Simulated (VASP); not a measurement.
# Mg₃Sb₂: density of states

Mg₃Sb₂, P-3m1 (no. 164), 5 atoms in the cell. PBEsol; PAW potentials Sb, Mg (PBE set).

What the run is for: density of states.

## Input

INCAR.step1:
```
GGA = PS
ISMEAR = 0
SIGMA = 0.03
LWAVE = False
LCHARG = True
NBANDS = 30
PREC = Accurate
LASPH = True
LREAL = False
ALGO = Normal
EDIFF = 1E-6
NELM = 120
GGA_COMPAT = False
ENCUT = 450
EFERMI = MIDGAP
```

INCAR.step2, as INCAR.step1 but for:
```
- ISMEAR = 0
- SIGMA = 0.03
- LCHARG = True
+ ISMEAR = -5
+ LCHARG = False
+ NEDOS = 4001
+ LORBIT = 11
+ EMIN = -12.6286
+ EMAX = 12.3714
+ ICHARG = 11
```

KPOINTS.step1:
```
k-points
0
Gamma
  6 6 3
```

KPOINTS.step2:
```
Automatic mesh
0
Gamma
  16 16 9
  0 0 0
```

POSCAR:
```
Mg3Sb2
1.0
    4.5820000000      0.0000000000      0.0000000000
   -2.2910000000      3.9681284001      0.0000000000
    0.0000000000      0.0000000000      7.2440000000
Sb Mg
2 3
Direct
    0.6666666667      0.3333333333      0.7650000000
    0.3333333333      0.6666666667      0.2350000000
    0.0000000000      0.0000000000      0.0000000000
    0.6666666667      0.3333333333      0.3700000000
    0.3333333333      0.6666666667      0.6300000000
```

Commands (each step's output is kept before the next begins):
```
cat potpaw_PBE.64/Sb/POTCAR potpaw_PBE.64/Mg/POTCAR > POTCAR
cp INCAR.step1 INCAR
cp KPOINTS.step1 KPOINTS
mpirun -np 1 vasp_std > vasp.out
cp INCAR.step2 INCAR
cp KPOINTS.step2 KPOINTS
mpirun -np 1 vasp_std > vasp.out
```

## Result

- Gap on the mesh (eV): 0.204
- Fermi level (eV): 4.354

Limits: Spin-orbit coupling is off, though it shifts bands of the heavy elements by a tenth of an eV or more.

VASP 6.6.1 took 353 s on 1 core (Intel Xeon Platinum 8259CL @ 2.50GHz (Skylake/Cascade Lake)), a shared host.
